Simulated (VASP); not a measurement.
Write the native input for VASP 6.6.1 that does the following.

* Task: evGW0 quasiparticle levels
* Functional: PBE
* Potentials or basis: VASP PAW PBE potentials, release 64 (Zn_GW, Mg_GW, O_GW)
* Cutoff: 450 eV
* k mesh: 4 × 4 × 4
* Occupations: gaussian, width 0.01 eV
* Spin: no spin polarisation
* GW scheme: evGW0
* GW iterations: 4
* Cutoff of the response function: 100
* Frequency points: 50
* Empty bands: 111
* Further INCAR settings: ALGO = EVGW0; EDIFF = 1e-08; NBANDS = 124

MgZnO2:

```xyz
4
Lattice="3.3057 0.0000 0.0000 -1.6529 2.8628 0.0000 0.0000 0.0000 5.2091" Properties=species:S:1:pos:R:3 pbc="T T T"
Zn    1.6529    0.9543    0.0166
Mg    0.0000    1.9085    2.5876
O     1.6529    0.9543    2.0281
O     0.0000    1.9085    4.5982
```

The cell comes from a database or a generator and needn't be the stable form of this composition.

The input as run:

POSCAR

```
MgZnO2
1.0
    3.3057012125      0.0000000000      0.0000000000
   -1.6528506062      2.8628212273      0.0000000000
    0.0000000000      0.0000000000      5.2091000000
Zn Mg O
1 1 2
Direct
    0.6666666667      0.3333333333      0.0031840000
    0.3333333333      0.6666666667      0.4967400000
    0.6666666667      0.3333333333      0.3893440000
    0.3333333333      0.6666666667      0.8827320000
```

INCAR.step1

```
SYSTEM = MgZnO2
PREC = Accurate ; ENCUT = 450
EDIFF = 1E-8 ; ISMEAR = 0
SIGMA = 0.01 ; LREAL = .FALSE.
LASPH = .TRUE. ; NELM = 100
ALGO = Normal ; LWAVE = .TRUE.
LCHARG = .FALSE. ; GGA = PE
```

INCAR.step2

```
SYSTEM = MgZnO2
PREC = Accurate ; ENCUT = 450
EDIFF = 1E-8 ; ISMEAR = 0
SIGMA = 0.01 ; LREAL = .FALSE.
LASPH = .TRUE. ; NELM = 1
ALGO = Exact ; LWAVE = .TRUE.
LCHARG = .FALSE. ; GGA = PE
NBANDS = 124 ; LOPTICS = .TRUE.
ISTART = 1
```

INCAR.step3

```
SYSTEM = MgZnO2
PREC = Accurate ; ENCUT = 450
EDIFF = 1E-8 ; ISMEAR = 0
SIGMA = 0.01 ; LREAL = .FALSE.
LASPH = .TRUE. ; ALGO = EVGW0
LWAVE = .FALSE. ; LCHARG = .FALSE.
GGA = PE ; NELMGW = 4
NBANDS = 124 ; ENCUTGW = 100
NOMEGA = 50 ; PRECFOCK = Fast
ISTART = 1 ; NBANDSGW = 21
```

KPOINTS

```
regular mesh
0
G
  4 4 4
  0 0 0
```

Potentials or basis: VASP PAW PBE potentials, release 64 (Zn_GW, Mg_GW, O_GW).

The run is started by

```sh
$ cat potpaw_PBE.64/Zn_GW/POTCAR potpaw_PBE.64/Mg_GW/POTCAR potpaw_PBE.64/O_GW/POTCAR > POTCAR
$ cp INCAR.step1 INCAR
$ mpirun -np 1 vasp_std > vasp.out
$ cp INCAR.step2 INCAR
$ mpirun -np 1 vasp_std > vasp.out
$ cp INCAR.step3 INCAR
$ mpirun -np 1 vasp_std > vasp.out
```

It gave:

```
Band gap on the k mesh, mean-field level : 1.71 eV, direct
Quasiparticle gap                        : 3.90 eV
Least direct quasiparticle gap           : 3.90 eV
```

Caveat: the k mesh is coarse (spacing up to 0.55 Å⁻¹), so the values aren't converged; bands, screening cutoff and mesh are small and nothing is extrapolated, so the quasiparticle values aren't converged.

Wall time 31 min on 1 thread of AMD EPYC 7R43 64-Core Processor (Zen 3), with other jobs on the host, peak memory 0.49 GiB.
